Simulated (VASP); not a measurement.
**Dy: equation of state with PBE**

Crystal: Dy.

```xyz
2
Lattice="3.5903 0.0000 0.0000 -1.7952 3.1093 0.0000 0.0000 0.0000 5.6475" Properties=species:S:1:pos:R:3 pbc="T T T"
Dy    1.7952    1.0364    4.2356
Dy    0.0000    2.0729    1.4119
```

```json
{
 "Program": "VASP 6.6.1",
 "Task": "equation of state",
 "Functional": "PBE",
 "Potentials or basis": "VASP PAW PBE potentials, release 64 (Dy)",
 "Cutoff": "520 eV",
 "k mesh": "9 × 9 × 5",
 "Occupations": "fermi-dirac, width 0.05 eV",
 "Spin": "collinear spin, ferromagnetic start",
 "Starting moments": "[5.0, 5.0] μB",
 "Further INCAR settings": "ALGO = Normal; EDIFF = 1e-07; NBANDS = 31"
}
```

| Item | Value |
| --- | --- |
| Equilibrium volume | 33.90 Å³/atom (rough: see the caveat) |
| Bulk modulus at fixed shape and positions | 23 GPa (rough) |

Energy against volume, from the lowest point:
```
volume (Å³/atom)  energy (meV/atom)
          29.631              41.22
          30.261              26.79
          30.892              15.28
          31.522               6.44
          32.153               0.00
```

All runs of the series together: 44 min on 1 thread of Intel(R) Xeon(R) Platinum 8488C (Sapphire Rapids) (shared host).

Caveat: the magnetic or orbital state may not be the lowest; the minimum lies near or beyond the end of the volumes run; the cell was scaled at fixed shape and fractional positions, which overstates the stiffness of a crystal with free parameters, most of all of layers and chains. The state reached can hang on the start; a lower one may exist.
